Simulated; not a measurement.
## Formation energy and levels of the self-interstitial N_i (6-fold void) in GaN (P6_3mc)

Wanted: the transition levels of a self-interstitial in GaN (P6_3mc), from a cell of 72 host atoms with 1 N put in.

Calculated with an electronic-structure code; place-levels on r2SCAN runs: charge-transition levels and formation energies with image-charge correction and potential alignment at the atomic sites; PAW set soft_1.

**What experiment says.**

“On the origin of Blue Luminescence in Mg doped GaN” (2017, arxiv:1708.04036) quotes from earlier work for GaN, wurtzite (literature experimental value, sample not described, 2 K): band gap (band gap at 2 K) 3.51 eV [Literature value quoted for comparison without method or sample details; may be an …].

**1. The starting structure**

The cell holds 73 atoms: 36 Ga and 37 N. Its edges and angles: a = 9.550 Å, b = 9.550 Å, c = 10.368 Å, α = 90.0°, β = 90.0°, γ = 120.0°. It derives from GaN (space group P6_3mc). Nearest the centre at fractional (0.721, 0.776, 0.344): N73 at 0.00 Å, Ga65 at 1.87 Å, N67 at 1.87 Å, Ga41 at 1.87 Å, N43 at 1.87 Å, N68 at 1.87 Å, Ga66 at 1.87 Å, N35 at 2.91 Å.

As a file:

```xyz
73
Lattice="9.5498 0.0000 0.0000 -4.7749 8.2704 0.0000 0.0000 0.0000 10.3677" Properties=species:S:1:pos:R:3 pbc="T T T"
Ga    1.5916    0.9189    2.5873
Ga    0.0000    1.8379    5.1792
N     1.5916    0.9189    4.5405
N     0.0000    1.8379    1.9486
Ga    1.5916    0.9189    7.7711
Ga    0.0000    1.8379   10.3630
N     1.5916    0.9189    9.7243
N     0.0000    1.8379    7.1324
Ga    0.0000    3.6757    2.5873
Ga   -1.5916    4.5947    5.1792
N     0.0000    3.6757    4.5405
N    -1.5916    4.5947    1.9486
Ga    0.0000    3.6757    7.7711
Ga   -1.5916    4.5947   10.3630
N     0.0000    3.6757    9.7243
N    -1.5916    4.5947    7.1324
Ga   -1.5916    6.4325    2.5873
Ga   -3.1833    7.3515    5.1792
N    -1.5916    6.4325    4.5405
N    -3.1833    7.3515    1.9486
Ga   -1.5916    6.4325    7.7711
Ga   -3.1833    7.3515   10.3630
N    -1.5916    6.4325    9.7243
N    -3.1833    7.3515    7.1324
Ga    4.7749    0.9189    2.5873
Ga    3.1833    1.8379    5.1792
N     4.7749    0.9189    4.5405
N     3.1833    1.8379    1.9486
Ga    4.7749    0.9189    7.7711
Ga    3.1833    1.8379   10.3630
N     4.7749    0.9189    9.7243
N     3.1833    1.8379    7.1324
Ga    3.1833    3.6757    2.5873
Ga    1.5916    4.5947    5.1792
N     3.1833    3.6757    4.5405
N     1.5916    4.5947    1.9486
Ga    3.1833    3.6757    7.7711
Ga    1.5916    4.5947   10.3630
N     3.1833    3.6757    9.7243
N     1.5916    4.5947    7.1324
Ga    1.5916    6.4325    2.5873
Ga    0.0000    7.3515    5.1792
N     1.5916    6.4325    4.5405
N     0.0000    7.3515    1.9486
Ga    1.5916    6.4325    7.7711
Ga    0.0000    7.3515   10.3630
N     1.5916    6.4325    9.7243
N     0.0000    7.3515    7.1324
Ga    7.9582    0.9189    2.5873
Ga    6.3665    1.8379    5.1792
N     7.9582    0.9189    4.5405
N     6.3665    1.8379    1.9486
Ga    7.9582    0.9189    7.7711
Ga    6.3665    1.8379   10.3630
N     7.9582    0.9189    9.7243
N     6.3665    1.8379    7.1324
Ga    6.3665    3.6757    2.5873
Ga    4.7749    4.5947    5.1792
N     6.3665    3.6757    4.5405
N     4.7749    4.5947    1.9486
Ga    6.3665    3.6757    7.7711
Ga    4.7749    4.5947   10.3630
N     6.3665    3.6757    9.7243
N     4.7749    4.5947    7.1324
Ga    4.7749    6.4325    2.5873
Ga    3.1833    7.3515    5.1792
N     4.7749    6.4325    4.5405
N     3.1833    7.3515    1.9486
Ga    4.7749    6.4325    7.7711
Ga    3.1833    7.3515   10.3630
N     4.7749    6.4325    9.7243
N     3.1833    7.3515    7.1324
N     3.1833    6.4138    3.5639
```

Screening for the image-charge correction: ε∞ = (5.83, 5.83, 6.02), ε0 = (10.10, 10.10, 11.19), computed on the host (DFPT, PBEsol, on the r2SCAN cell), and a cell off the functional's own equilibrium shifts the ionic part.

The cell's shortest repeat is 9.5 Å.

**2. The runs of each charge state**

Levels follow from differences of total energies between charge states, each relaxed by itself.

Random displacements of about 0.05 Å break the site symmetry at the start, so that the relaxation can reach a distorted minimum if there is one. Forces are taken at one point at (¼, ¼, ¼). The cell holds 3 electrons more than the neutral one, with a uniform background that keeps it neutral on the whole.

The sampling was tested on the host first: at the k-points planned (1x1x1 shifted 0.25 0.25 0.25) its energy lies -0.023 eV an atom from the dense-mesh value, a large miss, so this sampling is coarse for the host.

One state's input; the others differ in charge, spin, start and seed, and in occupations where the table says so.

File qm3.relax/input.yaml:

```yaml
crystal:
  lattice:
    - [3.18327254, 0.0, 0.0]
    - [-1.59163627, 2.75679489, 0.0]
    - [0.0, 0.0, 5.18383161]
  atoms:
    - { symbol: Ga, position: [0.66666667, 0.33333333, 0.49910624] }
    - { symbol: Ga, position: [0.33333333, 0.66666667, 0.99910624] }
    - { symbol: "N", position: [0.66666667, 0.33333333, 0.87589376] }
    - { symbol: "N", position: [0.33333333, 0.66666667, 0.37589376] }
  supercell: [3, 3, 2]
  defects:
    - { interstitial: { symbol: "N", position: [0.72109, 0.775513, 0.34375] } }
total_charge: -3
basis:
  ecutwfc: 500
  xc_grid: 2
hamiltonian:
  xc: r2scan
  pseudopotentials: { kind: paw, paw: { folder: soft_1 } }
kpoints:
  mp_grid: { grid: [1, 1, 1], shift: [0.25, 0.25, 0.25] }
scf:
  occupations: { method: fixed }
  max_iter: 60
output:
  forces: true
  charged_corrections: { epsilon: [5.83, 5.83, 6.02], static_epsilon: [10.1, 10.1, 11.19] }
relax:
  f_tol: 0.02
  max_steps: 80
  random_displacement: { amplitude: 0.05, seed: 4259 }
checkpoint:
  write: "../qm3.relax.run"
  compress: false
  write_wavefunctions: true
  write_every: 100000
```

Launch:

```console
$ dft run input.yaml --threads 6 --pin off --max-ram 37683MiB --backend cuda --events-out ev --progress --plain --runs-dir out
```

The relaxed structure is kept and the sampling changed to a 2×2×2 shifted mesh.

The run of this state that the levels use, under r2SCAN:

File qm3.point/input.yaml:

```yaml
crystal:
  checkpoint: "../qm3.relax.run"
  host: checkpoint
total_charge: -3
basis:
  ecutwfc: 500
  xc_grid: 2
hamiltonian:
  xc: r2scan
  pseudopotentials: { kind: paw, paw: { folder: soft_1 } }
kpoints:
  mp_grid: { grid: [2, 2, 2], shift: [0.5, 0.5, 0.5] }
scf:
  occupations: { method: fermi_dirac, width: 0.01 }
  max_iter: 60
output:
  forces: true
  eigenvalues: true
  charged_corrections:
    epsilon: [5.83, 5.83, 6.02]
    static_epsilon: [10.1, 10.1, 11.19]
    defect_position: [0.72109, 0.775513, 0.34375]
  eigenstates: { localisation: true }
  populations: true
checkpoint:
  read: "../qm3.relax.run"
  write: "../qm3.point.run"
  compress: false
  write_wavefunctions: false
  write_every: 100000
```

Relaxations under r2SCAN at one point at (¼, ¼, ¼); times on 1 × NVIDIA H100 80GB HBM3 with 6 threads of AMD EPYC 7R13 (Zen 3), shared host:

```csv
charge,moment (μB),occupations,outcome,steps,largest displacement against the far atoms (Å),time
−3,0,fixed,converged,11,0.86,20 s
−3,2,fixed,converged,13,0.94,31 s
−2,1,fixed,converged,13,0.93,29 s
−1,0,fixed,converged,12,1.02,26 s
−1,2,fixed,converged,15,0.97,39 s
0,1,fixed,converged,27,1.29,62 s
+1,0,fixed,converged,20,1.32,32 s
+1,2,fixed,converged,10,1.30,23 s
```

Single points under r2SCAN at a 2×2×2 shifted mesh; times on 1 × NVIDIA H100 80GB HBM3 with 6 threads of AMD EPYC 7R13 (Zen 3), shared host:

```csv
charge,moment (μB),occupations,outcome,time
−3,0,fermi-dirac,converged,9.7 s
−3,2,fermi-dirac,converged,20 s
−2,1,fermi-dirac,converged,23 s
−1,0,fermi-dirac,converged,10 s
−1,2,fermi-dirac,converged,25 s
0,1,fermi-dirac,converged,23 s
+1,0,fermi-dirac,converged,11 s
+1,2,fermi-dirac,converged,21 s
```

Distances (Å) from N73 to the nearest atoms after relaxation with r2SCAN:

```csv
charge,moment (μB),1.,2.,3.,4.,5.,6.
−3,0,Ga 1.89,Ga 1.93,Ga 1.93,Ga 2.20,Ga 2.21,N 2.35
−3,2,Ga 1.88,Ga 1.88,Ga 1.89,N 2.41,N 2.41,N 2.42
−2,1,Ga 1.88,Ga 1.88,Ga 1.89,N 2.41,N 2.41,N 2.42
−1,0,N 1.47,Ga 1.82,Ga 1.84,Ga 2.24,Ga 2.45,N 2.65
−1,2,Ga 1.91,Ga 1.94,Ga 1.98,N 2.33,N 2.34,N 2.37
0,1,N 1.36,Ga 1.87,Ga 1.87,Ga 2.59,Ga 2.66,N 2.72
+1,0,N 1.26,Ga 1.92,Ga 1.93,Ga 2.64,Ga 2.71,N 2.79
+1,2,N 1.27,Ga 1.93,Ga 1.94,Ga 2.64,Ga 2.74,N 2.83
```

(Part 1 of 3 ends here.)

[Logs are printed without paths, hosts, clocks, repeated set-up lines and the standing remarks that a program may print on its own settings, such as how far it seeks lower states.]

[Hosts, paths, dates, database ids (printed as entryN), source tags and the programs' standing remarks are cut or masked in the printed files.]

[Where a table of states has a column of steps, it counts the stored structures, which are thinned; the runs took as many ionic steps or more.]

[A defect's name tells the site on which it was built; relaxed atoms can leave that site.]

[For some hosts the program warned that the k-mesh of the response run may be too coarse for force constants and the static dielectric constant; such warnings are not shown here.]
